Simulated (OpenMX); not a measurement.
Crystal: SiC (Moissanite 3C).

```xyz
2
Lattice="0.0000 2.1790 2.1790 2.1790 0.0000 2.1790 2.1790 2.1790 0.0000" Properties=species:S:1:pos:R:3 pbc="T T T"
Si    0.0000    0.0000    0.0000
C     3.2685    3.2685    3.2685
```

Base run:

- Program: OpenMX 3.8.5
- Functional: PBE
- Potentials or basis: OpenMX 2013 PBE set, Si7.0-s2p2d1, C6.0-s2p2d1, grid cutoff 300 Ry
- k mesh: 7 × 7 × 7
- Occupations: fermi-dirac, width 0.05 eV
- Spin: no spin polarisation

Its results: band gap on the k mesh 1.61 eV, indirect (least direct gap 4.71 eV); pressure 4.7 GPa.

Problem. The run is repeated on the same cell with these changes: functional from PBE to LDA; potentials or basis from OpenMX 2013 PBE set, Si7.0-s2p2d1, C6.0-s2p2d1, grid cutoff 300 Ry to OpenMX 2013 LDA set, Si7.0-s2p2d1, C6.0-s2p2d1, grid cutoff 300 Ry. What comes out?

Solution. Band gap on the k mesh 1.56 eV, indirect (least direct gap 4.68 eV); pressure -2.4 GPa.

Caveats: the mesh misses the band edges, which the band path finds closer together; the basis of atomic orbitals isn't converged, which shifts pressures, moduli and gaps.

Wall time of the runs with 2 atoms in the input: LDA band structure, 41 s; PBE band structure, 42 s. They ran on one thread of Arm Neoverse V2. Launch command: `openmx SiC.dat -nt 1 > SiC.std`. This isn't a like-for-like benchmark. The hosts were shared, so the times are rough.
